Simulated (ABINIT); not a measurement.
A run of ABINIT 10.8.3 (patched build) is set up as follows.

run.abi

```
# Pseudopotentials
pp_dirpath "./"
pseudos "Se.GGA_PBE-JTH.xml, Ge.GGA_PBE-JTH.xml"

# Structure
acell 3.9717532485 3.9717532485 3.9717532485 Angstrom
rprim
     0.0000000000     0.7071067812     0.7071067812
     0.7071067812     0.0000000000     0.7071067812
     0.7071067812     0.7071067812     0.0000000000
ntypat 2
znucl 34 32
natom 2
typat 1 2
xcart
     2.7673070007     2.8475810315     2.7830792764
     0.0222232938    -0.0677258599    -0.0254277394 Angstrom
chkprim 0
chksymtnons 0
tolsym 1.0e-6

# Plane-wave basis
ecut 598.650497 eV
pawecutdg 44.0

# k points
kptopt 1
ngkpt 8 8 8
nshiftk 1
shiftk 0.0 0.0 0.0

# Exchange and correlation
ixc 11

# Bands and occupations
nband 14
occopt 3
tsmear 0.05 eV

# SCF cycle
nstep 100
tolvrs 1.0e-9

# Output
iomode 3
prtwf 0
prtden 0
prteig 0
prtebands 0
enunit 1
```

Potentials or basis: JTH PAW PBE v2.0.

The run is started by

```sh
$ abinit run.abi > log 2>&1
```

Task: What does it give for the largest force?

Result: 0.089 eV/Å.

Task: What does it give for the band gap on the k mesh?

Result: 0.18 eV, direct.

Stress tensor (GPa, compression positive):
```
 1.46 -0.24  0.00
-0.24  1.66  0.00
 0.00  0.00  1.36
```

A k mesh can miss the band edges.

Cost: the PBE single point behind this (2 atoms in its input) took 1.8 min of wall time on one thread of AMD EPYC 9R14 (Zen 4). The host was shared with other jobs, which can slow a run.
